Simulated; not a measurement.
Structure: a 3-atom cell of MgCl2 started from a crystallographic database, at its r2SCAN+rVV10 minimum. The symmetry is P-3m1 (No. 164, trigonal); a = 3.623 Å, c = 5.837 Å in the conventional setting, 22.12 Å³ an atom. Mg is surrounded by 6 Cl at 2.50 Å; Cl is surrounded by 3 Mg at 2.50 Å.

```cif
data_structure
_symmetry_space_group_name_H-M 'P 1'
_symmetry_Int_Tables_number 1
_cell_length_a 3.6233
_cell_length_b 3.6233
_cell_length_c 5.8375
_cell_angle_alpha 90.000
_cell_angle_beta 90.000
_cell_angle_gamma 120.000
_cell_volume 66.37
loop_
_atom_site_label
_atom_site_type_symbol
_atom_site_fract_x
_atom_site_fract_y
_atom_site_fract_z
_atom_site_occupancy
Mg1 Mg 0.00000 0.00000 0.00000 1
Cl1 Cl 0.33333 0.66667 0.23443 1
Cl2 Cl 0.66667 0.33333 0.76557 1
```

The questions ask for values computed with an electronic-structure code on this geometry. (Simulation; spin polarisation is off.)

Given (12×12×4 mesh): PBE gives a direct gap of 5.55 eV at Γ.

Question: What does r2SCAN give for the gap (12×12×4 mesh)?

Answer: The r2SCAN gap is direct at Γ: 6.41 eV. The gap differs by +0.86 eV from PBE's.

Question: How does the gap change from PBE to HSE06 (6×6×4)?

Answer: With HSE06 the gap is 6.95 eV and direct, at Γ. The gap differs by +1.40 eV from PBE's.

Question: Estimate the gap with DDH-PBE0 on 6×6×4.

Answer: With DDH-PBE0 the gap is 8.53 eV and direct, at Γ. The share of exact exchange is 0.347. The gap differs by +2.98 eV from PBE's.

Question: What does G0W0@PBE with 198 empty bands, a screening cutoff of 120 eV and a 6×6×4 mesh give?

Answer: 8.02 eV (PBE's gap over the path plus the quasiparticle shift read on the mesh). The quasiparticle gap on this mesh is 8.02 eV (direct at Γ), against 5.55 eV from PBE: +2.47 eV. Renormalisation factors Z lie between 0.80 and 0.85. G0W0 values are finite-basis, finite-mesh values.

Question: Roughly how does the cost of the DDH-PBE0 run (6×6×4) compare with r2SCAN's (12×12×4)?

Answer: About 12 times as much (2.1 core-minutes against 11 core-seconds, on 2 threads of Arm Neoverse V1, with other jobs on the host).

The meshes of the hybrids are coarse, so their gaps aren't converged to the digits shown.
